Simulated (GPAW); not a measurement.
The system is CdSe (Cadmoselite).

```
Cd Se
1.0
     4.30000    0.00000    0.00000
    -2.15000    3.72391    0.00000
     0.00000    0.00000    7.02000
Cd Se
2 2
Direct
  0.66667 0.33333 0.50000
  0.33333 0.66667 0.00000
  0.66667 0.33333 0.88500
  0.33333 0.66667 0.38500
```

* Program: GPAW 26.7.0
* Task: relaxation of cell and atoms
* Functional: LDA
* Potentials or basis: the program's PAW data sets (release 1.2.1) made for this functional
* Cutoff: 600 eV
* Basis: pw
* k mesh: 5 × 5 × 3
* Occupations: fermi-dirac, width 0.05 eV
* Spin: no spin polarisation

At the start: pressure -2.0 GPa; volume 28.10 Å³/atom.

Task: How do energy, volume and symmetry change on relaxing?

Result: Over 9 steps the energy falls by 11.4 meV/atom and the volume is 27.03 Å³/atom (-3.8 %); space group P6_3mc (No. 186, to 0.05 Å).

The path:
| step | energy change (eV) | largest force (eV/Å) | pressure (GPa) | volume (Å³) |
| --- | --- | --- | --- | --- |
| 1 | 0.0000 | 0.2558 | -1.95 | 112.41 |
| 2 | -0.0091 | 0.2294 | -1.80 | 112.00 |
| 3 | -0.0413 | 0.1368 | 0.06 | 108.09 |
| 4 | -0.0442 | 0.0192 | -0.40 | 108.91 |
| 5 | -0.0446 | 0.0254 | -0.30 | 108.73 |
| 6 | -0.0453 | 0.0189 | -0.03 | 108.22 |
| 7 | -0.0455 | 0.0018 | 0.04 | 108.08 |
| 8 | -0.0455 | 0.0099 | 0.04 | 108.09 |
| 9 | -0.0455 | 0.0137 | 0.03 | 108.11 |

Final structure:
```cif
data_structure
_symmetry_space_group_name_H-M 'P 1'
_symmetry_Int_Tables_number 1
_cell_length_a 4.2512
_cell_length_b 4.2512
_cell_length_c 6.9072
_cell_angle_alpha 90.000
_cell_angle_beta 90.000
_cell_angle_gamma 120.000
_cell_volume 108.11
loop_
_atom_site_label
_atom_site_type_symbol
_atom_site_fract_x
_atom_site_fract_y
_atom_site_fract_z
_atom_site_occupancy
Cd1 Cd 0.66667 0.33333 0.50406 1
Cd2 Cd 0.33333 0.66667 0.00406 1
Se1 Se 0.66667 0.33333 0.88094 1
Se2 Se 0.33333 0.66667 0.38094 1
```

Caveat: the real-space grid changes only in steps as the cell moves.

Time and hardware: the LDA cell relaxation behind this (4 atoms in its input) took 1.9 min (wall time) on one thread of Intel Xeon 6975P-C (Granite Rapids). The host was shared with other jobs.
